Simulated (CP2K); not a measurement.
InAs:

```
CELL_PARAMETERS angstrom
4.31140 0.00000 0.00000
-2.15570 3.73378 0.00000
0.00000 0.00000 7.08879
ATOMIC_POSITIONS crystal
In 0.33333 0.66667 0.00059
In 0.66667 0.33333 0.50059
As 0.33333 0.66667 0.37491
As 0.66667 0.33333 0.87491
```

Measurements of this composition are mostly on another form, of space group No. 216.

Base run:

- Program: CP2K 2026.2
- Functional: PBE
- Potentials or basis: POTENTIAL_UZH In GTH-PBE-q13, As GTH-PBE-q5; ccGRB-D basis
- Density cutoff: 6123 eV
- k mesh: 7 × 7 × 4
- Occupations: fermi-dirac, width 0.05 eV
- Spin: no spin polarisation

Its results: band gap on the k mesh none (metal or under the smearing width); pressure 3.8 GPa; largest force 0.027 eV/Å.

The run is repeated on the same cell with these changes: potentials or basis from POTENTIAL_UZH In GTH-PBE-q13, As GTH-PBE-q5; ccGRB-D basis to POTENTIAL_UZH In GTH-PBE-q13, As GTH-PBE-q5; DZVP-MOLOPT-PBE-GTH basis; basis sets from In ccGRB-D-q13, As ccGRB-D-q5 to In DZVP-MOLOPT-PBE-GTH-q13, As DZVP-MOLOPT-PBE-GTH-q5. What comes out?

Band gap on the k mesh none (metal or under the smearing width); pressure 2.5 GPa; largest force 0.014 eV/Å.

Caveats: the basis of atomic orbitals isn't converged, which shifts pressures, moduli and gaps.

Run times: of two timed runs behind this (inputs of 4 atoms), the shorter needed 22 s of wall time and the longer 51 s, on one thread of Arm Neoverse V2. Launch command: `OMP_NUM_THREADS=1 cp2k.psmp -i inas_charges.inp -o inas_charges.out`. The hosts were shared with other jobs, which can slow a run.
